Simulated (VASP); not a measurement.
# MgZnO2 (P3m1) in VASP: a series of runs, part 2 of 2

VASP 6.6.1. Earlier steps stand in the parts before.

## Step 3: G0W0 quasiparticle levels, PBE

The input, POSCAR:

```
MgZnO2
1.0
    3.3057012125      0.0000000000      0.0000000000
   -1.6528506062      2.8628212273      0.0000000000
    0.0000000000      0.0000000000      5.2091000000
Zn Mg O
1 1 2
Direct
    0.6666666667      0.3333333333      0.0031840000
    0.3333333333      0.6666666667      0.4967400000
    0.6666666667      0.3333333333      0.3893440000
    0.3333333333      0.6666666667      0.8827320000
```

The input, INCAR.step1:

```
SYSTEM = MgZnO2
  PREC = Accurate
  ENCUT = 450
  EDIFF = 1E-8
  ISMEAR = 0
  SIGMA = 0.01
  LREAL = .False.
  LASPH = .True.
  NELM = 80
  ALGO = Normal
  LWAVE = .True.
  LCHARG = .False.
  GGA = PE
```

The input, INCAR.step2:

```
SYSTEM = MgZnO2
  PREC = Accurate
  ENCUT = 450
  EDIFF = 1E-8
  ISMEAR = 0
  SIGMA = 0.01
  LREAL = .False.
  LASPH = .True.
  NELM = 1
  ALGO = Exact
  LWAVE = .True.
  LCHARG = .False.
  GGA = PE
  NBANDS = 124
  LOPTICS = .True.
  ISTART = 1
```

The input, INCAR.step3:

```
SYSTEM = MgZnO2
  PREC = Accurate
  ENCUT = 450
  EDIFF = 1E-8
  ISMEAR = 0
  SIGMA = 0.01
  LREAL = .False.
  LASPH = .True.
  ALGO = EVGW0
  LWAVE = .False.
  LCHARG = .False.
  GGA = PE
  NELMGW = 1
  NBANDS = 124
  ENCUTGW = 100
  NOMEGA = 50
  PRECFOCK = Fast
  ISTART = 1
  NBANDSGW = 21
```

The input, KPOINTS:

```
regular mesh
0
Gamma
  4 4 4
  0 0 0
```

Potentials or basis: VASP PAW PBE potentials, release 64 (Zn_GW, Mg_GW, O_GW).

Launch:

```bash
cat potpaw_PBE.64/Zn_GW/POTCAR potpaw_PBE.64/Mg_GW/POTCAR potpaw_PBE.64/O_GW/POTCAR > POTCAR
cp INCAR.step1 INCAR
mpirun -np 1 vasp_std > vasp.out
cp INCAR.step2 INCAR
mpirun -np 1 vasp_std > vasp.out
cp INCAR.step3 INCAR
mpirun -np 1 vasp_std > vasp.out
```

OUTCAR:

```text
SYSTEM = MgZnO2
   PREC = Accurate
   ENCUT = 450
   EDIFF = 1E-8
   ISMEAR = 0
   LREAL = .False.
   LASPH = .True.
   GGA = PE
   NELMGW = 1
   ENCUTGW = 100
   PRECFOCK = Fast
   ISTART = 1

 ion  position               nearest neighbor table
   1  0.667  0.333  0.003-   4 2.01   4 2.01   4 2.01   3 2.01
   2  0.333  0.667  0.497-   3 1.99   3 1.99   3 1.99   4 2.01
   3  0.667  0.333  0.389-   2 1.99   2 1.99   2 1.99   1 2.01
   4  0.333  0.667  0.883-   1 2.01   1 2.01   1 2.01   2 2.01

  LATTYP: Found a hexagonal cell.
 ALAT       =     3.3057012125
 C/A-ratio  =     1.5757927487

  Lattice vectors:

 A1 = (   3.3057012125,   0.0000000000,   0.0000000000)
 A2 = (  -1.6528506062,   2.8628212273,   0.0000000000)
 A3 = (   0.0000000000,   0.0000000000,   5.2091000000)

Analysis of symmetry for initial positions (statically):
=====================================================================
 Subroutine PRICEL returns:
 Original cell was already a primitive cell.

 Routine SETGRP: Setting up the symmetry group for a
 hexagonal supercell.

[... 127 lines left out ...]
   IALGO  =     38    algorithm
   IMIX   =      4    mixing-type and parameters
     AMIX     =   0.40;   BMIX     =  1.00
     AMIX_MAG =   1.60;   BMIX_MAG =  1.00
  volume/ion in A,a.u.               =      12.32        83.17
  Fermi-wavevector in a.u.,A,eV,Ry     =   1.322693  2.499528 23.803626  1.749517
  Thomas-Fermi vector in A             =   2.452356
   LORBIT       =      0    0 simple, 1 ext, 2 COOP (PROOUT), +10 PAW based schemes
   GGA     = PE    functional components
   LHFCALC =     T    Hartree Fock is set to
   PRECFOCK=fast      Normal, Fast or Accurate (Low or Medium for compatibility)
   ENCUT4O =  -1.0   cutoff for four orbital integrals eV
   NKREDX  =     1    reduce k-point grid by
   NKREDY  =     1    reduce k-point grid by
   NKREDZ  =     1    reduce k-point grid by
   AEXX    =    1.0000 exact exchange contribution
   HFSCREEN=    0.0000 screening length (either q_TF or 0.3 A-1)
   HFSCREENC=   0.0000 screening length for correlation (either q_TF or 0.3 A-1)
   ENCUTFOCK=  -1.0 apply spherical cutoff to Coloumb kernel
   IVDW    =     0    specifies the selected vdW correction
   LEPSILON=     F    determine dielectric tensor
   LRPA    =     F    only Hartree local field effects (RPA)
   LRPAFORCE           =     F    calculate RPA forces
   ENCUTGW             = 100.0    cutoff for response function in eV
   ENCUTGWSOFT         =  80.0    soft cutoff for Coulomb kernel in GW response function in eV
   ENCUTLF             =  -1.0    cutoff for local field effects
   NELMGW              =     1    number of iterations in solving QP/BSE equation
   NELMHF              =     1    number of iterations in the inner HF iteration
   NKREDLFX            =     1    NKREDLFY  =   1   NKREDLFZ  =   1
 non-spin polarized calculation
 Gauss-broadening in eV      SIGMA  =   0.01
  energy-cutoff  :      450.00
  volume of cell :       49.30
 maximum number of plane-waves:      1087
 NGX is ok and might be reduce to    24
  NGX = 14; NGY = 14; NGZ = 24
   NGX = 11   NGY = 11   NGZ = 19
 maximum number of plane-waves:       119
 NGX is ok and might be reduce to    14

 QP shifts <psi_nk| G(iteration)W_0 |psi_nk>: iteration 1
 for sc-GW calculations column KS-energies equals QP-energies in previous step
 and V_xc(KS)=  KS-energies - (<T + V_ion + V_H > + <T+V_H+V_ion>^1  + <V_x>^1)

 k-point   1 :       0.0000    0.0000    0.0000
  band No.  KS-energies  QP-energies   sigma(KS)   V_xc(KS)     V^pw_x(r,r')   Z            occupation Imag(sigma)

      1     -15.1405     -16.6816     -20.9161     -18.5834     -30.1455       0.6607       2.0000       1.1383
      2     -14.3828     -16.0262     -21.9163     -19.4682     -30.9964       0.6713       2.0000       1.0394
      3      -3.0717      -5.2493     -22.7161     -19.5916     -30.2657       0.6969       2.0000       0.2022
      4      -3.0717      -5.2493     -22.7161     -19.5916     -30.2657       0.6969       2.0000       0.2022
      5      -2.7131      -4.6686     -20.5965     -17.7893     -27.2886       0.6966       2.0000       0.2070
      6      -2.1981      -3.7031     -19.0664     -16.9150     -24.5869       0.6996       2.0000       0.1983
[... 313 lines left out ...]
     20      16.2814      17.1169      -7.8854      -8.9596      -3.1715       0.7777       0.0000      -0.2698
     21      16.8784      17.7228      -8.5317      -9.6168      -3.7118       0.7781       0.0000      -0.3174
```

OUTCAR.step1:

```text
SYSTEM = MgZnO2
   PREC = Accurate
   ENCUT = 450
   EDIFF = 1E-8
   ISMEAR = 0
   LREAL = .False.
[... 477 lines left out ...]
     -0.00000      1.90855      2.58757         0.000000     -0.000000      0.002450
      1.65285      0.95427      2.02813        -0.000000      0.000000      0.020441
     -0.00000      1.90855      4.59824         0.000000      0.000000     -0.051076
 -----------------------------------------------------------------------------------
    total drift:                               -0.000002      0.000001     -0.000405

  FREE ENERGIE OF THE ION-ELECTRON SYSTEM (eV)
  ---------------------------------------------------
  free  energy   TOTEN  =       -20.7606251085 eV

  energy  without entropy=      -20.7606251085  energy(sigma->0) =      -20.76062511
```

Run time: 5.2 min. Hardware: 1 thread of AMD EPYC 9R14 (Zen 4), shared host; peak memory 0.49 GiB.

Results:

| Quantity | Value |
| --- | --- |
| Band gap on the k mesh, mean-field level | 1.71 eV, direct |
| Quasiparticle gap | 3.42 eV |
| Least direct quasiparticle gap | 3.42 eV |

Caveat: the k mesh is coarse (spacing up to 0.55 Å⁻¹), so the values aren't converged; bands, screening cutoff and mesh are small and nothing is extrapolated, so the quasiparticle values aren't converged.
